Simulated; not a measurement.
## Deforming SrTl

```
Sr Tl
1.0
     4.03200    0.00000    0.00000
     0.00000    4.03200    0.00000
     0.00000    0.00000    4.03200
Sr Tl
1 1
Direct
  0.00000 0.00000 0.00000
  0.50000 0.50000 0.50000
```

Atom numbers follow the list: Sr1, Tl2.

The cell is COD entry 1540774, as deposited and not checked against the literature; nothing was relaxed. It is an old determination, and later ones may differ.

Spin–orbit coupling is left out, though it moves levels of the heavy atoms by tenths of an eV or more.

All numbers below come from DFT, PBE, all-electron LAPW, scalar-relativistic.

Sampling and basis: a Γ-centred 8×8×8 k mesh, Fermi–Dirac smearing of 0.05 eV, basis error target 0.5 meV/atom, no spin polarisation.

The unchanged cell is at 1.69 GPa.

In a metal, stresses and small energies carry noise from the k mesh.

x, y and z are the Cartesian axes of the cell as listed; fractional coordinates follow a strain, and an engineering shear is twice the off-diagonal strain component.

With xy engineering shear strain of +3 %: energy change +2 meV/atom; stress change (xx, yy, zz, yz, xz, xy) 0.04, 0.04, 0.03, 0.00, 0.00, -0.71 GPa, compression positive.

**Question.** With this change (z strained by +2 % at fixed volume), what becomes of the energy and stress?

**Answer.** Energy change under 1 meV/atom; stress change (xx, yy, zz, yz, xz, xy) 0.15, 0.15, -0.32, 0.00, 0.00, 0.00 GPa, compression positive.

**Question.** With this change (atom 2 (Tl) moved by (0.0173, 0.0173, 0.0173) Å), what becomes of the energy and stress and forces?

**Answer.** Energy change under 1 meV/atom; stress change (xx, yy, zz, yz, xz, xy) 0.01, 0.01, 0.01, 0.00, 0.00, 0.00 GPa, compression positive; change of the force on Tl2 (-0.036, -0.036, -0.036) eV/Å.

**Question.** What force constant does this one finite step give for Tl2 along its displacement (all its periodic images move with it)?

**Answer.** k = −ΔF·u/|u|² = 2.07 eV/Å², so the force pulls the atom back.

Cost: 4 timed runs behind this (inputs of 2 atoms) needed 28 to 47 s of wall time each, on one thread of Arm Neoverse V1 or Intel Xeon Platinum 8175M (Skylake/Cascade Lake). Launch command: `dft run input.yaml --threads 1 --pin off --max-ram 2048MiB --backend cpu --events-out ev --progress --plain --runs-dir out`. The hosts were shared with other jobs. The program was a development build.
